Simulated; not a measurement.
**Where the states of Ag₂O lie**

Space group P-3m1 (No. 164). a = 3.072 Å, b = 3.072 Å, c = 4.941 Å, α = 90.00°, β = 90.00°, γ = 120.00°
```csv
atom,site,symmetry,x,y,z
Ag,2d,3m.,0.3333,0.6667,0.2500
O,1a,-3m.,0.0000,0.0000,0.0000
```

The runs use the primitive cell with vectors (3.072, 0.000, 0.000), (-1.536, 2.660, 0.000), (0.000, 0.000, 4.941) Å, to which the k mesh refers.

The geometry is COD entry 1509684, unchecked; take it as a test cell. Its inner coordinates are ideal values, not refined ones.

Level of theory: DFT, PBE, all-electron LAPW, scalar-relativistic.

Settings: a Γ-centred 10×10×6 k mesh, Fermi–Dirac smearing of 0.03 eV, basis error target 0.5 meV/atom, no spin polarisation.

States per eV and cell, averaged over 0.4 eV, from -7.4 to 6.0 eV, with energies (bin centres) from the Fermi level; empty bins are left out. The partial columns, the largest 4 alone, are projections on Löwdin-orthogonalised atomic shells (those that the program's projection atoms carry: the occupied ones and, for some elements, an empty d or f shell; other empty shells have no column), summed over atoms of an element. Weights on diffuse s and p shells depend on that basis and aren't pure angular character.

```
E (eV)  total  Ag 4d  O 2p  Ag 5s  O 2s
  -7.3   0.18   0.06  0.09   0.03  0.00
  -6.9   3.74   1.31  1.88   0.51  0.00
  -6.5   2.11   0.88  0.99   0.22  0.00
  -6.1   6.69   3.30  3.17   0.18  0.00
  -5.7   2.27   1.26  1.00   0.01  0.00
  -4.9   1.04   1.02  0.01   0.01  0.00
  -4.5   3.46   3.38  0.03   0.03  0.01
  -4.1   5.78   5.34  0.08   0.25  0.04
  -3.7   6.41   5.71  0.14   0.44  0.04
  -3.3   5.17   4.88  0.14   0.11  0.01
  -2.9   8.55   8.20  0.23   0.08  0.03
  -2.5   6.03   5.65  0.17   0.10  0.08
  -2.1   1.76   1.22  0.35   0.12  0.03
  -1.7   2.58   1.61  0.72   0.15  0.05
  -1.3   3.50   1.95  1.14   0.22  0.10
  -0.9   0.91   0.44  0.35   0.07  0.03
  -0.5   3.08   1.48  1.35   0.13  0.03
  -0.1   2.10   0.92  1.04   0.08  0.01
   0.3   0.81   0.31  0.38   0.09  0.01
   0.7   0.40   0.10  0.13   0.13  0.01
   1.1   0.38   0.08  0.11   0.15  0.01
   1.5   0.40   0.07  0.10   0.18  0.01
   1.9   0.45   0.07  0.09   0.23  0.01
   2.3   0.53   0.07  0.09   0.29  0.02
   2.7   0.73   0.08  0.09   0.41  0.02
   3.1   0.63   0.06  0.07   0.37  0.02
   3.5   0.43   0.03  0.04   0.26  0.01
   3.9   0.38   0.02  0.04   0.23  0.01
   4.3   0.40   0.02  0.05   0.23  0.02
   4.7   0.64   0.02  0.06   0.31  0.02
   5.1   0.92   0.02  0.07   0.39  0.02
   5.5   0.98   0.02  0.07   0.42  0.01
   5.9   0.71   0.01  0.05   0.33  0.01
```

(1) Where is the centre of the filled Ag 4d states between -14 eV and the top of the filled states?

Answers

(1) -3.48 eV from the Fermi level.

The run behind this (3 atoms in its input) needed 72 s on one thread (processor not recorded). The program was a development build.
